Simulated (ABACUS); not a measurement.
## NiS under changes of volume

One of the cells (13.562 Å³/atom); the others are scaled copies at fixed shape and fractional positions:

```xyz
4
Lattice="3.4250 0.0000 0.0000 -1.7125 2.9661 0.0000 0.0000 0.0000 5.3400" Properties=species:S:1:pos:R:3 pbc="T T T"
Ni    0.0000    0.0000    2.6700
Ni    0.0000    0.0000    0.0000
S     1.7125    0.9887    4.0050
S     0.0000    1.9774    1.3350
```

* Program: ABACUS 3.10.1
* Functional: PBEsol
* Potentials or basis: SPMS ONCV 1.0 PBE
* Cutoff: 1333 eV
* Density cutoff: 5333 eV
* Basis: plane waves
* k mesh: 7 × 7 × 4
* Occupations: fermi-dirac, width 0.05 eV
* Spin: collinear spin, ferromagnetic start
* Starting moments: [1.0, 1.0, 0.0, 0.0] μB

```tsv
volume (Å³/atom)	energy over the lowest point (meV/atom)	pressure (GPa)
12.749	0.00	-0.6
13.020	3.70	-3.7
13.291	12.41	-6.5
13.562	?	?
13.834	42.61	-11.1
14.105	63.12	-13.0
14.376	86.69	-14.7
```

Task: What does the run at 13.562 Å³/atom give?

Result: Energy over the lowest point 25.55 meV/atom; pressure -8.9 GPa.

Worked out: A Birch-Murnaghan fit of order 3 (a polynomial in V^(-2/3)) to the other rows has its minimum at 12.70 Å³/atom, just outside them, with B0 = V·E''(V) = 159 GPa and B' = 4.7 at fixed shape and positions, which overstates the stiffness. It gives 25.52 meV/atom at 13.562 Å³/atom, against the run's 25.55, and -dE/dV = -9.0 GPa, against -8.9.

Energies are extrapolated to zero smearing.

Caveats: the potentials were made for another functional, which shifts forces and pressure.

Time and hardware: 7 timed runs behind this (PBEsol equation of state; inputs of 4 atoms) needed 63 to 79 s of wall time each (median 73 s), on 4 MPI ranks of Intel Xeon Platinum 8259CL (Skylake/Cascade Lake). Launch command: `OMP_NUM_THREADS=1 mpirun -np 4 abacus > log`. The hosts were shared with other jobs.
